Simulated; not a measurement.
Does relaxation matter for the field gradients of Na2S with Li replacing Na?

Start: a supercell of Na2S (antifluorite type, Fm-3m) built from an entry of the Crystallography Open Database (COD), with all atoms left at the host's positions.

```cif
data_Na15LiS8
_symmetry_space_group_name_H-M 'F-43m'
_symmetry_Int_Tables_number 216
_cell_length_a 13.0940
_cell_length_b 13.0940
_cell_length_c 13.0940
_cell_angle_alpha 90.000
_cell_angle_beta 90.000
_cell_angle_gamma 90.000
loop_
_atom_site_label
_atom_site_type_symbol
_atom_site_symmetry_multiplicity
_atom_site_Wyckoff_symbol
_atom_site_fract_x
_atom_site_fract_y
_atom_site_fract_z
Li Li 4 a 0.5000 0.0000 0.5000
Na2 Na 24 g 0.7500 0.0000 0.7500
Na8 Na 4 b 0.0000 0.5000 0.0000
Na9 Na 4 d 0.7500 0.7500 0.7500
Na10 Na 24 f 0.0000 0.7500 0.0000
Na16 Na 4 c 0.2500 0.2500 0.2500
S17 S 16 e 0.3750 0.1250 0.3750
S20 S 16 e 0.8750 0.8750 0.6250
```

One atom of each set is listed; the run and its k-mesh use a cell of 24 atoms with edges of 9.26, 9.26, 9.26 Å.

Method: Kohn–Sham DFT, PBE, plane waves and PAW, scalar-relativistic, 420 eV cutoff, Γ-centred 3×3×3 k-points, Fermi–Dirac smearing 0.01 eV.

The largest force at the start is 0.35 eV/Å. Relaxing the ions at fixed cell moves them by 0.080 Å at most (atom 18, S) and 0.034 Å rms.

```json
{"site": "Li", "moved (Å)": "0.000", "first shell before": "4 S at 2.83 Å", "first shell after": "4 S at 2.76 Å", "V_zz before (10²¹ V/m²)": "0.00", "η before": "–"}
{"site": "Na2", "moved (Å)": "0.009", "first shell before": "4 S at 2.83 Å", "first shell after": "4 S at 2.83–2.87 Å", "V_zz before (10²¹ V/m²)": "0.012", "η before": "0.84"}
{"site": "Na10", "moved (Å)": "0.019", "first shell before": "4 S at 2.83 Å", "first shell after": "4 S at 2.80–2.84 Å", "V_zz before (10²¹ V/m²)": "-0.051", "η before": "0.58"}
{"site": "S17", "moved (Å)": "0.080", "first shell before": "7 Na at 2.83 Å, 1 Li at 2.83 Å", "first shell after": "1 Li at 2.76 Å, 7 Na at 2.80–2.91 Å", "V_zz before (10²¹ V/m²)": "1.39", "η before": "0.00"}
{"site": "S20", "moved (Å)": "0.004", "first shell before": "8 Na at 2.83 Å", "first shell after": "8 Na at 2.83–2.84 Å", "V_zz before (10²¹ V/m²)": "-0.005", "η before": "0.00"}
```

Task: How do the gradients change?

Result: 

```tsv
site	V_zz after	η after	change of V_zz
Li	0.00	–	0.00
Na2	-0.098	0.88	–
Na10	-0.13	0.87	-0.08
S17	1.52	0.00	+0.13
S20	-0.059	0.00	-0.05
```

The largest change of V_zz along a kept axis is on S17, from 1.39 to 1.52. In per cent, |V_zz| changes by +10 on S (all sites that start above 0.5). On Na2 the largest principal value lies along another axis in the second run, so the two V_zz can't be compared directly. Other sites without a gradient aren't listed.

The defect repeats with the cell of 24 atoms, so it feels its images: sites between two images don't show the values beside a lone defect, and zeros or small values of η there can come from the images' arrangement.
Before: The neighbours have not yet relaxed around the defect (largest force 0.35 eV/Å), so a real crystal will differ.
After: The relaxation keeps the site symmetry -43m of the start, so the impurity can't leave its site; a start off the site could end lower.

Cost: of two timed runs behind this (inputs of 24 atoms), the shorter took 41 s of wall time and the longer 85 s, on one thread of Arm Neoverse V1. Launch command: `dft run input.yaml --threads 1 --pin off --max-ram 3072MiB --backend cpu --events-out ev --progress --plain --runs-dir out`. The machines were shared, and the program was a development build.
